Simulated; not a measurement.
**MgSe: short molecular dynamics at 450 K**

These are results of DFT PBE, scalar-relativistic, plane waves, PAW, not measurements. Cutoff 420 eV, shifted (0.5, 0.5, 0.5 steps) 2×2×2 k-points, Fermi–Dirac smearing of 0.039 eV. The mesh is coarse. No spin polarisation.

16 atoms, starting at 1.01 times the perfect crystal's volume (space group Fm-3m, the cell as given, not relaxed at this level); Nosé–Hoover thermostat at 450 K, fixed cell; 50 steps of 1.5 fs. The run is short and not equilibrated.

First frame:

```xyz
16
Lattice="-5.4691 5.4691 0.0000 -5.4691 0.0000 5.4691 0.0000 5.4691 5.4691" Properties=species:S:1:pos:R:3 pbc="T T T"
Mg    0.0000    0.0000    0.0000
Mg   -2.7346    2.7346    0.0000
Mg   -2.7346    0.0000    2.7346
Mg    0.0000    2.7346    2.7346
Mg   -5.4691    2.7346    2.7346
Mg   -2.7346    5.4691    2.7346
Mg   -2.7346    2.7346    5.4691
Mg   -5.4691    5.4691    5.4691
Se   -8.2037    8.2037    8.2037
Se   -5.4691    5.4691    8.2037
Se   -5.4691    8.2037    5.4691
Se   -8.2037    5.4691    5.4691
Se   -2.7346    5.4691    5.4691
Se   -5.4691    2.7346    5.4691
Se   -5.4691    5.4691    2.7346
Se   -2.7346    2.7346    2.7346
```

* Mean temperature over the second half: 156 K
* Mean pressure over the second half (kinetic part included): 2.5 GPa
* Mean potential energy above the perfect crystal (as given, at volume ratio 1; besides heat the difference comes from the crystal's own pressure of 2.0 GPa; its own run had another smearing, without effect beside its gap): 36 meV/atom
* Drift of the conserved energy over the run: 0.015 meV/atom
* Mean-square drift of Mg from first to last step (mean shift of all atoms removed): 0.02 Å²
* Mean-square drift of Se from first to last step (mean shift of all atoms removed): 0.03 Å²

Pair distribution functions g(r), second half of the run, up to half the cell's height:

```csv
r (Å),Mg-Se
2.35,0.0
2.45,0.2
2.55,2.6
2.65,9.6
2.75,6.7
2.85,4.7
2.95,1.3
3.05,0.7
```

Along the run (potential energy from its first value; pressure with the kinetic part):

```tsv
t (fs)	T (K)	ΔE_pot (meV/atom)	P (GPa)
0.0	450	0.0	1.7
3.0	446	0.5	1.7
6.0	433	2.0	1.7
9.0	414	4.4	1.8
12.0	387	7.6	1.9
15.0	356	11.5	2.0
18.0	320	15.8	2.1
21.0	283	20.4	2.2
24.0	246	25.0	2.3
27.0	210	29.4	2.4
30.0	178	33.4	2.5
33.0	150	36.8	2.6
36.0	129	39.5	2.7
39.0	114	41.4	2.7
42.0	106	42.5	2.7
45.0	105	42.8	2.7
48.0	110	42.3	2.7
51.0	119	41.4	2.7
54.0	133	40.0	2.6
57.0	148	38.3	2.6
60.0	165	36.6	2.5
63.0	182	35.0	2.4
66.0	198	33.5	2.4
69.0	212	32.3	2.3
72.0	224	31.4	2.3
75.0	235	30.8	2.2
```

Wall time of the runs with 16 atoms in the input: PBE single point, 2.2 s; PBE dynamics run, 70 s. They ran on 4 threads (processor not recorded). Launch command: `dft run input.yaml --threads 4 --pin off --max-ram 5120MiB --backend cpu --events-out ev --progress --plain --runs-dir out`. The times give a sense of scale, and aren't a controlled comparison. The program was a development build.
